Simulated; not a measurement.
Density of states of AgO (F-43m, a = 5.046 Å, b = 5.046 Å, c = 5.046 Å, α = 90.00°, β = 90.00°, γ = 90.00°), in states per eV and primitive cell, averaged over bins of 0.3 eV. Level of theory: DFT PBE, scalar-relativistic, plane waves, PAW.

Plane waves to 420 eV, a k mesh through Γ of 14×14×14 on the computed 2-atom cell and Gaussian smearing (0.10 eV); no spin polarisation.

The cell is relaxed at this level. The states (both spins) are summed by tetrahedra on a 21×21×21 mesh at the self-consistent density. Energies are bin centres; the table starts no lower than −8 eV and ends at 6 eV, or lower where the solved bands end.

It is a metal at this level.

```
E − E_F (eV) total Ag 4d O 2p Ag 5s O 2s
       -5.10   2.65   1.27  1.17   0.20  0.00
       -4.80   6.85   3.69  2.99   0.15  0.00
       -4.50   4.40   2.30  1.95   0.12  0.00
       -4.20   3.38   1.47  1.72   0.16  0.00
       -3.90   2.49   0.95  1.38   0.14  0.00
       -3.60   0.23   0.06  0.15   0.02  0.00
       -3.30   0.00   0.00  0.00   0.00  0.00
       -3.00   4.52   4.36  0.11   0.02  0.02
       -2.70   8.62   8.25  0.30   0.04  0.02
       -2.40   1.48   1.27  0.13   0.01  0.04
       -2.10   1.86   1.44  0.30   0.04  0.06
       -1.80   1.20   0.76  0.35   0.04  0.03
       -1.50   1.20   0.67  0.44   0.03  0.03
       -1.20   1.90   0.97  0.82   0.04  0.02
       -0.90   2.04   0.98  0.94   0.04  0.03
       -0.60   2.81   1.30  1.38   0.04  0.02
       -0.30   3.01   1.30  1.58   0.04  0.02
        0.00   2.57   1.05  1.42   0.04  0.02
        0.30   1.44   0.57  0.82   0.02  0.01
        0.60   0.68   0.27  0.41   0.00  0.00
        0.90   0.01   0.00  0.01   0.00  0.00
        1.20   0.05   0.01  0.01   0.02  0.00
        1.50   0.07   0.01  0.02   0.04  0.01
        1.80   0.10   0.00  0.03   0.06  0.01
        2.10   0.12   0.00  0.03   0.07  0.01
        2.40   0.15   0.00  0.03   0.09  0.02
        2.70   0.18   0.00  0.04   0.11  0.02
        3.00   0.20   0.00  0.04   0.13  0.02
        3.30   0.23   0.00  0.05   0.15  0.02
        3.60   0.26   0.00  0.05   0.17  0.02
        3.90   0.29   0.00  0.05   0.20  0.02
        4.20   0.32   0.00  0.05   0.22  0.02
        4.50   0.36   0.00  0.06   0.24  0.02
        4.80   0.40   0.00  0.06   0.27  0.02
        5.10   0.46   0.00  0.06   0.29  0.02
        5.40   0.53   0.00  0.06   0.33  0.02
        5.70   0.54   0.00  0.06   0.31  0.01
```

The columns after the total are the Löwdin projections on the occupied valence shells of the potentials. The rest of the total lies in shells that are empty in the free atom, which aren't projected, and between the atoms.

Spin polarisation was left out, and a magnetic state may lie lower.

Run times: 3 timed runs behind this took 4.6 to 39 s of wall time each, on one thread (processor not recorded). Of these: PBE single point, 30 s. The program was a development build.
